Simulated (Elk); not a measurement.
# Hf: equation of state with LDA

The system is Hf.

```xyz
1
Lattice="0.0000 2.2200 2.2200 2.2200 0.0000 2.2200 2.2200 2.2200 0.0000" Properties=species:S:1:pos:R:3 pbc="T T T"
Hf    0.0000    0.0000    0.0000
```

This isn't the form of Hf at room conditions, which is hcp.

- Program: Elk 11.2.3 (patched build)
- Task: equation of state
- Functional: LDA
- Potentials or basis: APW+lo converged
- rgkmax: 10
- k mesh: 10 × 10 × 10
- Occupations: fermi-dirac, width 0.05 eV
- Spin: no spin polarisation
- Muffin-tin radii: Hf 2.78 bohr
- gmaxvr: 20
- lmaxapw: 10
- lmaxo: 8
- nrmtscf: 1.5
- nxlo: 2
- lorbcnd: yes
- nempty: 8
- epspot: 1e-06
- epsengy: 1e-05
- maxscl: 120
- tforce: yes

```json
{
  "Equilibrium volume": "20.77 Å³/atom",
  "Bulk modulus": "122 GPa",
  "Pressure derivative of the bulk modulus": "3.8"
}
```

Energy against volume, from the lowest point:
```
volume (Å³/atom)  energy (meV/atom)
          20.569               0.00
          21.007               0.35
          21.444               7.24
          21.882              20.22
          22.320              38.51
          22.757              61.73
          23.195              89.35
```

All runs of the series together: 94 s on 2 threads of AMD EPYC 7R13 Processor (Zen 3) (shared host).

Spin-orbit coupling is left out, which matters for the levels of Hf. Zero-point motion and thermal expansion aren't in these numbers.
